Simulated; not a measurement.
## Ionic part of the dielectric constant of Al3GaN4, mode by mode

Computed with DFT PBE, scalar-relativistic, plane waves, PAW. Settings: 420 eV plane-wave cutoff, Γ-centred 6×6×6 mesh, fixed occupations. No spin polarisation. Phonons by linear response, acoustic sum rule imposed.

Symmetry: P-43m, No. 215, cubic system. The conventional cell has a = 4.439 Å, b = 4.439 Å, c = 4.439 Å, α = 90.00°, β = 90.00°, γ = 90.00°. Around Al (site symmetry -42m) lie 4 N at 1.91 Å. Around Ga (site symmetry -43m) lie 4 N at 1.97 Å. N (site symmetry 3m) is surrounded by 3 Al at 1.91 Å and 1 Ga at 1.97 Å.

The primitive cell has V = 87.45 Å³ and ε∞,yy = 4.930. Each polar mode adds Δε = (4.92064×10⁷/V)·S/ν² along y, with S its oscillator strength in e²/amu, ν in cm⁻¹ and V in Å³.

Q: From these modes, find each Δε and ε0,yy.
```tsv
ν (cm⁻¹)	S_yy (e²/amu)
240.9	0.01129
510.8	0.1557
592.8	1.131
641.9	1.415
```

A:
```csv
ν (cm⁻¹),Δε
240.9,0.11
510.8,0.34
592.8,1.81
641.9,1.93
```

The sum is 4.190, so ε0,yy = 9.12; the run's tensor has 9.12.

Q: Where do the longitudinal modes lie for a wave vector along y?

A: At 242, 516, 613, 832 cm⁻¹. The Lyddane–Sachs–Teller product Π(ν_LO/ν_TO)² = 1.85 matches ε0/ε∞ = 1.85.

Whether Al3GaN4 exists in this form wasn't checked.

Cost: 1 run of about 4 core-minutes, on Arm Neoverse V1 (shared hosts).

The lattice response comes mainly from the two highest polar modes, at 592.8 and 641.9 cm⁻¹. They probably carry most of the motion of the cations against nitrogen, the one polar optical vibration of the zincblende parent. Cation ordering folds zone-boundary vibrations back to the zone centre, where the differences in mass and bonding between Al and Ga lend them some infrared activity. This suggests why the two lower modes are weak: even with the inverse-square frequency weighting in its favour, the mode at 240.9 cm⁻¹ adds only 0.11.

The shifts from transverse to longitudinal frequencies follow the same order as the contributions Δε, but not in proportion to them. The 592.8 cm⁻¹ mode contributes almost as much as the highest one, yet the next longitudinal frequency is only 613 cm⁻¹, while the top one reaches 832 cm⁻¹. The macroscopic field couples all the polar modes and gathers most of their combined strength in the uppermost longitudinal vibration, so an individual splitting is no measure of a single mode's polarity. Cubic symmetry makes the yy result valid for every field direction.
